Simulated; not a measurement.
# Pt3Rh: what symmetry allows forces and stress to be

```yaml
crystal:
  lattice:
    - [4.09422, -0.07820, -0.07820]
    - [-0.07820, 4.09422, 0.07820]
    - [-0.07820, 0.07820, 4.09422]
  atoms:
    - { symbol: Rh, position: [0.48460, 0.51540, 0.51540] }
    - { symbol: Pt, position: [0.49138, 0.96189, 0.01409] }
    - { symbol: Pt, position: [0.98591, 0.50862, 0.96189] }
    - { symbol: Pt, position: [0.03811, 0.01409, 0.50862] }
```

Computed with DFT PBE, scalar-relativistic, plane waves, PAW.

Cutoff 420 eV; k points 9×9×9 on the computed 4-atom cell (Γ-centred); Gaussian smearing, width 0.10 eV; no spin polarisation.

This distorted cell has space group R3, with 3 operations.

Without a calculation: in which directions can each atom feel a force?

A force must be left unchanged by every operation that keeps its atom in place, so it lies in the space that those operations leave fixed. Atoms that the group maps onto each other feel forces of one size.
| atom | site symmetry | operations at the site | equivalent to atom | allowed force (Cartesian) |
| --- | --- | --- | --- | --- |
| Rh1 | 3. | 3 | 1 | along (-0.58, 0.58, 0.58) |
| Pt2 | 1 | 1 | 2 | any direction |
| Pt3 | 1 | 1 | 2 | any direction |
| Pt4 | 1 | 1 | 2 | any direction |

That leaves 4 independent force components of 12, tied by 1 condition that the forces sum to zero, so 3 remain. A relaxation in this cell that keeps the symmetry moves the atoms in these directions alone.

And the stress tensor?

It must be invariant under the point group, which leaves 2 independent components: xx = yy, xx = zz, yy = zz, xz = xy. Further linear relations between components hold in this frame.

Do the computed values obey this?

Yes. Forces (eV/Å):
```
Rh1  0.352 -0.352 -0.352
Pt2  0.627  1.023 -0.044
Pt3  0.044 -0.627  1.023
Pt4 -1.023 -0.044 -0.627
```

Stress (GPa, compression positive, xx yy zz yz xz xy): -15.93 -15.93 -15.93 -1.55 1.55 1.55. The program imposes the same operations on density, forces and stress, so this confirms the analysis and is no independent test of the calculation.

Spin–orbit coupling is left out, which can shift energies with elements as heavy as these.

Run time: the PBE single point behind this (4 atoms in its input) took 31 s (wall time) on one thread (processor not recorded). Command: `dft run input.yaml --threads 1 --pin off --max-ram 1331MiB --backend cpu --events-out ev --progress --plain --runs-dir out`. The program was a development build.
